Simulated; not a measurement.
**Response of RbLuS₂ to small distortions**

```
Rb Lu S
1.0
     1.99550    1.15210    7.61267
    -1.99550    1.15210    7.61267
     0.00000   -2.30420    7.61267
Rb Lu S
1 1 2
Direct
  0.00000 0.00000 0.00000
  0.50000 0.50000 0.50000
  0.23030 0.23030 0.23030
  0.76970 0.76970 0.76970
```

Atoms are numbered in the order listed.

The cell is a measured one (Crystallography Open Database entry 4030790); the temperature and pressure of the measurement aren't taken into account, and nothing was relaxed.

No spin–orbit coupling, which matters for the heavy atoms here.

These are results of DFT, PBEsol, PAW with the program's default frozen-core files, scalar-relativistic, not measurements.

The runs use a Γ-centred 9×9×9 k mesh, Fermi–Dirac smearing of 0.01 eV, cutoff 420 eV, no spin polarisation; the PAW files were made with PBE, and the program remakes their frozen cores for this functional.

The unchanged cell is at -2.07 GPa.

x, y and z are the Cartesian axes of the cell as listed; fractional coordinates follow a strain, and an engineering shear is twice the off-diagonal strain component.

(1) One change gave: energy change +4.6 meV/atom; stress change (xx, yy, zz, yz, xz, xy) 0.36, -0.14, 0.13, 0.85, 1.10, 0.93 GPa, compression positive; change of the force on S3 (0.120, 0.099, 0.012) eV/Å; gap on the k mesh 2.21 → 2.15 eV. Which change was it?
A. equal xy, yz and zx engineering shear strains of +1 %
B. equal xy, yz and zx engineering shear strains of -2 %
C. equal xy, yz and zx engineering shear strains of -1 %
D. equal xy, yz and zx engineering shear strains of +2 %

## Answers

(1) B. For equal xy, yz and zx engineering shear strains of -1 %: energy change +1.1 meV/atom; stress change (xx, yy, zz, yz, xz, xy) 0.15, -0.09, 0.03, 0.41, 0.53, 0.45 GPa, compression positive; change of the force on S3 (0.058, 0.048, 0.003) eV/Å; gap on the k mesh 2.21 → 2.18 eV. For equal xy, yz and zx engineering shear strains of +1 %: energy change +1.1 meV/atom; stress change (xx, yy, zz, yz, xz, xy) -0.08, 0.13, 0.03, -0.40, -0.50, -0.43 GPa, compression positive; change of the force on S3 (-0.054, -0.045, 0.003) eV/Å; gap on the k mesh 2.21 → 2.19 eV. For equal xy, yz and zx engineering shear strains of +2 %: energy change +4.2 meV/atom; stress change (xx, yy, zz, yz, xz, xy) -0.09, 0.31, 0.12, -0.78, -0.97, -0.83 GPa, compression positive; change of the force on S3 (-0.104, -0.087, 0.011) eV/Å; gap on the k mesh 2.21 → 2.17 eV.

Cost: 5 timed runs behind this (inputs of 4 atoms) took 52 to 93 s of wall time each (median 66 s), on one thread of Arm Neoverse V2. Launch command: `dft run input.yaml --threads 1 --pin off --max-ram 4096MiB --backend cpu --events-out ev --progress --plain --runs-dir out`. The hosts were shared, and the program was a development build.
